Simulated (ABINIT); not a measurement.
# LaBi (Fm-3m) in ABINIT: reference runs, part 2 of 2

ABINIT 10.8.3 (patched build). Earlier steps stand in the parts before.

## Step 4: Single point, PBE (atoms moved at random, drawn with an rms of 0.05 Å)

run.abi reads:

```
# Pseudopotentials
pp_dirpath "./"
pseudos "Bi.GGA_PBE-JTH.xml, La.GGA_PBE-JTH.xml"

# Structure
acell 3*1.0 Angstrom
rprim
     0.0000000000     3.2825000000     3.2825000000
     3.2825000000     0.0000000000     3.2825000000
     3.2825000000     3.2825000000     0.0000000000
ntypat 2
znucl 83 57
natom 2
typat 1 2
xred
     0.4988920000     0.5042860000     0.4786350000
     0.0043790000     0.0042760000    -0.0034590000
chkprim 0
chksymtnons 0
tolsym 1.0e-6

# Plane-wave basis
ecut 22.0
pawecutdg 44.0

# k points
kptopt 1
ngkpt 7 7 7
nshiftk 1
shiftk 0.0 0.0 0.0

# Exchange and correlation
ixc 11

# Bands and occupations
nband 20
occopt 3
tsmear 0.00183747

# SCF cycle
nstep 100
tolvrs 1.0e-9

# Output
iomode 3
prtwf 0
prtden 0
prteig 0
prtebands 0
enunit 2
```

Potentials or basis: JTH PAW PBE v2.0.

Started as:

```bash
$ abinit run.abi > log 2>&1
```

run.abo:

```text
.Version 10.8.3 of ABINIT
 Symmetries : space group P1 (#  1); Bravais aP (primitive triclinic)
================================================================================
 Values of the parameters that define the memory need of the present run
     intxc =       0    ionmov =       0      iscf =      17    lmnmax =      32
     lnmax =       8     mgfft =      40  mpssoang =       4    mqgrid =    3001
     natom =       2  nloc_mem =       2    nspden =       1   nspinor =       1
    nsppol =       1      nsym =       1    n1xccc =       1    ntypat =       2
    occopt =       3   xclevel =       2
       mpw =        2365          nfft =       64000          nkpt =         172
 PAW method is used; the additional fine FFT grid is defined by:
   mgfftf=        54    nfftf =    157464
================================================================================
================================================================================

--------------------------------------------------------------------------------
------------- Echo of variables that govern the present computation ------------
--------------------------------------------------------------------------------
 -outvars: echo values of preprocessed input variables --------
            acell      1.8897261259E+00  1.8897261259E+00  1.8897261259E+00 Bohr
              amu      2.08980370E+02  1.38905500E+02
          chkprim           0
      chksymtnons           0
             ecut      2.20000000E+01 Hartree
           enunit           2
                       outvar_i_n : Printing only first  50 k-points.
              ixc          11
                       outvar_i_n : Printing only first  50 k-points.
         kptrlatt        7    0    0      0    7    0      0    0    7
          kptrlen      6.14068246E+01
            natom           2
            nband          20
            ngfft          40      40      40
          ngfftdg          54      54      54
             nkpt         172
            nstep         100
             nsym           1
           ntypat           2
                       prtocc : prtvol=0, do not print more k-points.
           occopt           3
        pawecutdg      4.40000000E+01 Hartree
         pawxcdev           0
           prtden           0
        prtebands           0
           prteig           0
            prtwf           0
            rprim      0.0000000000E+00  3.2825000000E+00  3.2825000000E+00
                       3.2825000000E+00  0.0000000000E+00  3.2825000000E+00
                       3.2825000000E+00  3.2825000000E+00  0.0000000000E+00
          spgroup           1
           tolsym      1.00000000E-06
           tolvrs      1.00000000E-09
           tsmear      1.83747000E-03 Hartree
            typat      1  2
           useylm           1
                       outvars : Printing only first  50 k-points.
           xangst      3.2264381825E+00  3.2087323775E+00  3.2929317850E+00
                       2.6818025000E-03  3.0199000000E-03  2.8410037500E-02
            xcart      6.0970845271E+00  6.0636254048E+00  6.2227392249E+00
                       5.0678722488E-03  5.7067839276E-03  5.3687190102E-02
             xred      4.9889200000E-01  5.0428600000E-01  4.7863500000E-01
                       4.3790000000E-03  4.2760000000E-03 -3.4590000000E-03
            znucl       83.00000   57.00000

================================================================================

 chkinp: Checking input parameters for consistency.

================================================================================
== DATASET  1 ==================================================================

--- !DatasetInfo
iteration_state: {dtset: 1, }
dimensions: {natom: 2, nkpt: 172, mband: 20, nsppol: 1, nspinor: 1, nspden: 1, mpw: 2365, }
[... 110 lines left out ...]
    1        2.41231         12.33697895
    2        2.51647          7.89077982

================================================================================

 ----iterations are completed or convergence reached----

 Mean square residual over all n,k,spin=   46.153E-07; max=  10.767E-04
 reduced coordinates (array xred) for    2 atoms
       0.498892000000      0.504286000000      0.478635000000
       0.004379000000      0.004276000000     -0.003459000000
 rms dE/dt=  4.7954E-02; max dE/dt=  6.1553E-02; dE/dt below (all hartree)
    1      -0.043210345523     -0.034865717137     -0.061820114922
    2       0.043335332141      0.035020066999      0.061553142632

 cartesian coordinates (angstrom) at end:
    1      3.22643818250000     3.20873237750000     3.29293178500000
    2      0.00268180250000     0.00301990000000     0.02841003750000

 cartesian forces (hartree/bohr) at end:
    1      0.00430085912438     0.00564374350901     0.00133234183612
    2     -0.00430085912438    -0.00564374350901    -0.00133234183612
 frms,max,avg= 4.1683076E-03 5.6437435E-03   9.576E-06  1.194E-05 -2.202E-05 h/b

 cartesian forces (eV/Angstrom) at end:
    1      0.22115906824982     0.29021295973645     0.06851177184471
    2     -0.22115906824982    -0.29021295973645    -0.06851177184471
 frms,max,avg= 2.1434299E-01 2.9021296E-01   4.924E-04  6.141E-04 -1.132E-03 e/A
 length scales=  1.889726125908  1.889726125908  1.889726125908 bohr
              =  1.000000000000  1.000000000000  1.000000000000 angstroms
 Fermi (or HOMO) energy (hartree) =   0.18561   Average Vxc (hartree)=  -0.34674
 Eigenvalues (hartree) for nkpt= 172  k points:
 kpt#   1, nband= 20, wtk=  0.00292, kpt=  0.0000  0.0000  0.0000 (reduced coord)
  -1.01736   -0.61168   -0.61164   -0.60983   -0.60980   -0.60977   -0.41585   -0.41581
  -0.41577   -0.19944    0.19343    0.19380    0.19425    0.23080    0.23182    0.23230
   0.25221    0.25973    0.25981    0.26604
      occupation numbers for kpt#   1
   2.00000    2.00000    2.00000    2.00000    2.00000    2.00000    2.00000    2.00000
   2.00000    2.00000    0.02791    0.02290    0.01795    0.00000    0.00000    0.00000
   0.00000    0.00000    0.00000    0.00000
 prteigrs : prtvol=0 or 1, do not print more k-points.

 Fermi (or HOMO) energy (eV) =   5.05058   Average Vxc (eV)=  -9.43535
 Eigenvalues (   eV  ) for nkpt= 172  k points:
 kpt#   1, nband= 20, wtk=  0.00292, kpt=  0.0000  0.0000  0.0000 (reduced coord)
 -27.68378  -16.64472  -16.64345  -16.59435  -16.59345  -16.59273  -11.31595  -11.31473
 -11.31368   -5.42701    5.26347    5.27350    5.28579    6.28028    6.30826    6.32112
   6.86292    7.06765    7.06990    7.23936
 prteigrs : prtvol=0 or 1, do not print more k-points.

--- !EnergyTerms
iteration_state     : {dtset: 1, }
comment             : Components of total free energy in Hartree
kinetic             :  1.45288357335547E+01
hartree             :  2.47977599210315E+01
xc                  : -1.30866240412333E+01
Ewald energy        : -7.84034383150558E+01
psp_core            :  4.98449114663307E+00
local_psp           : -7.82852785636889E+01
PAW spherical_terms :  2.12268407181742E+01
internal            : -1.04237413400585E+02
'-kT*entropy'       : -8.26425837581421E-05
total_energy        : -1.04237496043168E+02
total_energy_eV     : -2.83644676614457E+03
...

--- !EnergyTermsDC
iteration_state     : {dtset: 1, }
comment             : '"Double-counting" decomposition of free energy'
band_energy         : -1.02293686630431E+01
Ewald energy        : -7.84034383150558E+01
psp_core            :  4.98449114663307E+00
xc_dc               : -2.64851557822755E+01
PAW spherical_terms :  5.89605709206242E+00
internal            : -1.04237414521679E+02
'-kT*entropy'       : -8.26425837581421E-05
total_energy_dc     : -1.04237497164263E+02
total_energy_dc_eV  : -2.83644679665110E+03
...

--- !EnergyTermsWithPAWCore
iteration_state     : {dtset: 1, }
comment             : 'Components of total free energy, including PAW core contributions'
Total energy        : -3.00244521847814E+04
Total energy DC     : -3.00244521859025E+04
Total energy (eV)   : -8.17006965224076E+05
Total energy DC (eV): -8.17006965254582E+05
...

 Cartesian components of stress tensor (hartree/bohr^3)
  sigma(1 1)= -8.37667501E-05  sigma(3 2)=  1.21625960E-06
  sigma(2 2)= -8.87352744E-05  sigma(3 1)=  9.11075597E-07
  sigma(3 3)= -7.75576076E-05  sigma(2 1)=  4.00441416E-06

-Cartesian components of stress tensor (GPa)         [Pressure=  2.4523E+00 GPa]
- sigma(1 1)= -2.46450288E+00  sigma(3 2)=  3.57835928E-02
- sigma(2 2)= -2.61068191E+00  sigma(3 1)=  2.68047695E-02
- sigma(3 3)= -2.28182359E+00  sigma(2 1)=  1.17813932E-01

== END DATASET(S) ==============================================================
================================================================================

 -outvars: echo values of variables after computation  --------
            acell      1.8897261259E+00  1.8897261259E+00  1.8897261259E+00 Bohr
           etotal     -1.0423749716E+02
            fcart      4.3008591244E-03  5.6437435090E-03  1.3323418361E-03
                      -4.3008591244E-03 -5.6437435090E-03 -1.3323418361E-03
            rprim      0.0000000000E+00  3.2825000000E+00  3.2825000000E+00
                       3.2825000000E+00  0.0000000000E+00  3.2825000000E+00
                       3.2825000000E+00  3.2825000000E+00  0.0000000000E+00
           strten     -8.3766750146E-05 -8.8735274402E-05 -7.7557607560E-05
                       1.2162595987E-06  9.1107559656E-07  4.0044141584E-06
           xangst      3.2264381825E+00  3.2087323775E+00  3.2929317850E+00
                       2.6818025000E-03  3.0199000000E-03  2.8410037500E-02
             xred      4.9889200000E-01  5.0428600000E-01  4.7863500000E-01
                       4.3790000000E-03  4.2760000000E-03 -3.4590000000E-03
 Calculation completed.
```

Results:

* Free energy: -2836.4468 eV
* Pressure: 2.5 GPa
* Largest force: 0.371 eV/Å
* Band gap on the k mesh: none (metal or under the smearing width)
* Valence electrons inside the program's atomic spheres: Bi 12.34; La 7.89

Forces on the atoms (eV/Å):
```
Bi   0.221  0.290  0.069
La  -0.221 -0.290 -0.069
```

Stress tensor (GPa, compression positive):
```
 2.46 -0.12 -0.03
-0.12  2.61 -0.04
-0.03 -0.04  2.28
```

Caveat: spin-orbit coupling is left out, which moves the levels of the heavy elements.
